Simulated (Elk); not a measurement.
## Si: equation of state with PBEsol

Crystal: Si.

```
Si
1.0
     0.00000    2.72185    2.72185
     2.72185    0.00000    2.72185
     2.72185    2.72185    0.00000
Si
2
Direct
  0.50000 0.50000 0.50000
  0.75000 0.75000 0.75000
```

```
Program             : Elk 11.2.3 (patched build)
Task                : equation of state
Functional          : PBEsol
Potentials or basis : APW+lo converged
rgkmax              : 10
k mesh              : 8 × 8 × 8
Occupations         : fermi-dirac, width 0.05 eV
Spin                : no spin polarisation
```

```yaml
Equilibrium_volume: 20.05 Å³/atom
Bulk_modulus: 94 GPa
Pressure_derivative_of_the_bulk_modulus: 4.3
```

Energy against volume, from the lowest point:
```tsv
volume (Å³/atom)	energy (meV/atom)
18.955	19.20
19.358	7.30
19.761	1.09
20.165	0.00
20.568	3.52
20.971	11.19
21.375	22.58
```

All runs of the series together: 6.4 min on 4 threads of Intel(R) Xeon(R) Processor @ 2.50GHz (Skylake/Cascade Lake), on a shared host.
